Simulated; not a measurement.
Input and command of a calculation (plane waves; scalar-relativistic PAW potentials unless the input names others):

```yaml
crystal:
  lattice:
    - [3.8773526921, 0.0, 0.0]
    - [-1.9386763461, 3.3578859308, 0.0]
    - [0.0, 0.0, 6.4593305782]
  atoms:
    - { symbol: Al, position: [0.33333333, 0.66666667, 0.0095305687] }
    - { symbol: Al, position: [0.66666667, 0.33333333, 0.5095305687] }
    - { symbol: P, position: [0.33333333, 0.66666667, 0.3654694313] }
    - { symbol: P, position: [0.66666667, 0.33333333, 0.8654694313] }
basis:
  ecutwfc: 420
kpoints:
  mp_grid: { grid: [9, 9, 4] }
hamiltonian:
  xc: pbesol
scf:
  occupations: { method: gaussian, width: 0.02 }
  mixing: { algorithm: anderson, beta: 0.001, ndim: 1 }
  max_iter: 100
output:
  forces: true
  eigenvalues: true
  stress: true
```

```bash
dft run input.yaml --threads 1 --pin off --max-ram 1331MiB --backend cpu --events-out ev --progress --plain --runs-dir out
```

Abridged log:
```
Basis set: ecut = 420 eV, 1677 PW (Γ), exchange–correlation on 54×54×90 points (8 copies of the dense FFT grid, shifted against one another)
Bands: 12, of which v1, the nominal top of the filled ones, is band 8 counted from 1 (7 counted from 0)
Symmetry: 12 space group operations
k-points: 36 of 324 (time reversal used)
SCF iter   1: F=—  HF=-2531.322782 eV  |F-HF|=—  |Δ(HF+E_count)|=         —  Δρ=3.50e-3  dr2=1.87e-2  ethr=1.77e-3  ⟨swp⟩=7.8  Hψ=3587  notcnv=0
SCF iter   2: F=—  HF=-2531.322460 eV  |F-HF|=—  |Δ(HF+E_count)|=   3.22e-4  Δρ=3.48e-3  dr2=1.84e-2  ethr=1.17e-4  ⟨swp⟩=1.8  Hψ=809  notcnv=0
SCF iter   3: F=—  HF=-2531.322467 eV  |F-HF|=—  |Δ(HF+E_count)|=   7.15e-6  Δρ=3.48e-3  dr2=1.84e-2  ethr=1.15e-4  ⟨swp⟩=1.0  Hψ=432  notcnv=0
SCF iter   4: F=—  HF=-2531.322459 eV  |F-HF|=—  |Δ(HF+E_count)|=   8.15e-6  Δρ=3.47e-3  dr2=1.84e-2  ethr=1.15e-4  ⟨swp⟩=1.1  Hψ=434  notcnv=0
SCF iter   5: F=—  HF=-2531.322445 eV  |F-HF|=—  |Δ(HF+E_count)|=   1.38e-5  Δρ=3.47e-3  dr2=1.84e-2  ethr=1.15e-4  ⟨swp⟩=1.1  Hψ=436  notcnv=0
SCF iter   6: F=—  HF=-2531.322432 eV  |F-HF|=—  |Δ(HF+E_count)|=   1.34e-5  Δρ=3.47e-3  dr2=1.83e-2  ethr=1.15e-4  ⟨swp⟩=1.1  Hψ=437  notcnv=0
SCF iter   7: F=—  HF=-2531.322419 eV  |F-HF|=—  |Δ(HF+E_count)|=   1.23e-5  Δρ=3.46e-3  dr2=1.83e-2  ethr=1.14e-4  ⟨swp⟩=1.1  Hψ=434  notcnv=0
SCF iter   8: F=—  HF=-2531.322407 eV  |F-HF|=—  |Δ(HF+E_count)|=   1.22e-5  Δρ=3.46e-3  dr2=1.82e-2  ethr=1.14e-4  ⟨swp⟩=1.1  Hψ=436  notcnv=0
   ...
SCF iter  29: F=—  HF=-2531.322157 eV  |F-HF|=—  |Δ(HF+E_count)|=   1.05e-5  Δρ=3.38e-3  dr2=1.74e-2  ethr=1.09e-4  ⟨swp⟩=1.1  Hψ=436  notcnv=0
SCF iter  30: F=—  HF=-2531.322146 eV  |F-HF|=—  |Δ(HF+E_count)|=   1.01e-5  Δρ=3.37e-3  dr2=1.74e-2  ethr=1.09e-4  ⟨swp⟩=1.0  Hψ=432  notcnv=0
SCF iter  31: F=—  HF=-2531.322092 eV  |F-HF|=—  |Δ(HF+E_count)|=   5.45e-5  Δρ=3.37e-3  dr2=1.73e-2  ethr=6.25e-6  ⟨swp⟩=1.4  Hψ=1304  notcnv=0
Mixer restart at iter 31: flushing history
iteration 31: the SCF's residuals had fallen too slowly under its mixing. It goes on by minimising its free energy, and can end on another state than longer mixing would; under `scf.algorithm: density_mixing` no SCF does so, but by `scf.convergence.dm_fallback`
SCF iter  32: F=—  HF=-2531.319370 eV  |F-HF|=—  |Δ(HF+E_count)|=   2.72e-3  Δρ=1.89e-3  dr2=5.12e-3  ethr=6.25e-6  ⟨swp⟩=3.1  Hψ=5246  notcnv=0
SCF iter  33: F=—  HF=-2531.317534 eV  |F-HF|=—  |Δ(HF+E_count)|=   1.84e-3  Δρ=3.66e-4  dr2=2.07e-4  ethr=6.25e-6  ⟨swp⟩=3.0  Hψ=2525  notcnv=0
SCF iter  34: F=—  HF=-2531.317460 eV  |F-HF|=—  |Δ(HF+E_count)|=   7.33e-5  Δρ=2.43e-5  dr2=8.93e-7  ethr=1.29e-6  ⟨swp⟩=3.0  Hψ=2020  notcnv=0
SCF iter  35: F=-2531.317460 eV  HF=-2531.317460 eV  |F-HF|=3.32e-9  |Δ(HF+E_count)|=   3.08e-7  Δρ=2.29e-6  dr2=5.97e-9  ethr=6.25e-10  ⟨swp⟩=3.6  Hψ=1785  notcnv=0
SCF iter  36: F=-2531.317460 eV  HF=-2531.317460 eV  |F-HF|=3.32e-9  |Δ(HF+E_count)|=  9.09e-13  Δρ=2.29e-6  dr2=5.98e-9  ethr=3.73e-11  ⟨swp⟩=2.5  Hψ=1915  notcnv=0
SCF 1 converged in 36 iterations: F = -2531.317460 eV  dr2 = 5.98e-9
SCF converged after 36 iterations
Free energy (F): -2531.317460 eV
Harris-Foulkes:  -2531.317460 eV  (|F-HF|=3.32e-9)
Internal energy: -2531.317460 eV  (E = F + TS)
E sigma→0 (E₀):  -2531.317460 eV
Fermi energy:    5.803208 eV
--- Forces (eV/Å), atoms counted from 1 ---
  atom   1  Al     0.00000000     0.00000000    -1.16969884
  atom   2  Al     0.00000000     0.00000000    -1.16969884
  atom   3  P      0.00000000     0.00000000     1.16972060
  atom   4  P      0.00000000     0.00000000     1.16972060
--- Stress (GPa, compression-positive) ---
       -3.380980       0.000000       0.000000
        0.000000      -3.380980       0.000000
        0.000000       0.000000       0.564979
  P = ⅓ Tr σ = -2.0657 GPa (-20.657 kbar)
```

One setting here is unusual or wrong in general: mixing far too weak (scf.mixing: not typed → {"algorithm": "anderson", "beta": 0.001, "ndim": 1}). For this cell it did little harm to the result: the run converged in 36 SCF iterations (reference: 6) with an energy at zero smearing within 0.01 meV/atom of the reference's, pressure -2.07 GPa, largest force 1.170 eV/Å, gap on the mesh 1.65 eV. A reference run from the same start on usual settings converged with pressure -2.07 GPa, largest force 1.170 eV/Å, gap on the mesh 1.65 eV.

Run times: of two timed runs behind this (inputs of 4 atoms), the shorter took 16 s of wall time and the longer 47 s, on one thread (processor not recorded). Of these: PBEsol single point, 16 s. The program was a development build.
